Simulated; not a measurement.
Runs of the program on AsP. Symmetry: R3m, No. 160, trigonal system. The conventional cell has a = 3.685 Å, b = 3.685 Å, c = 9.979 Å, α = 90.00°, β = 90.00°, γ = 120.00°. Around As (site symmetry 3m) lie 3 P at 2.45 Å. Around P (site symmetry 3m) lie 3 As at 2.45 Å. The cell comes from a database or a generator and needn't be the stable form of this composition.

| level | cutoff (eV) | gap on the mesh (eV) | pressure (GPa) | relaxed volume (Å³/atom) |
| --- | --- | --- | --- | --- |
| LDA | 420 | none | 0.0 | 17.92 |
| revPBE | 420 | none | 0.0 | 20.71 |
| PBEsol | 420 | none | 0.0 | (a) |
| r2SCAN | 500 | none | 0.0 | 19.83 |

Alike in all rows: task relaxation of cell and atoms; potentials or basis built-in PAW; no spin polarisation; cell relaxed; k mesh 9 × 9 × 9; smearing fermi-dirac 0.05 eV.

Question: Estimate the missing entries.

Answer: (a) 18.26.

Caveats: the plane-wave basis is chosen anew once the cell has moved, so the energies of steps on either side of that aren't comparable; the PAW data sets come from PBE, with cores solved anew for the run's functional, which leaves a small shift of forces and pressure.

A k mesh can miss the band edges, and the runs leave out spin-orbit coupling on As.

A gap of «none» marks a metal or a gap under the smearing width.

Runs at the PBE level aren't shown here.

Wall times with 2 atoms in the input: PBEsol cell relaxation, 19 s; LDA cell relaxation, 22 s; revPBE cell relaxation, 51 s; r2SCAN cell relaxation, 98 s. They ran on 2 threads of AMD EPYC 7R43 (Zen 3). The times give a sense of scale, and aren't a controlled comparison. The hosts were shared, and the program was a development build.
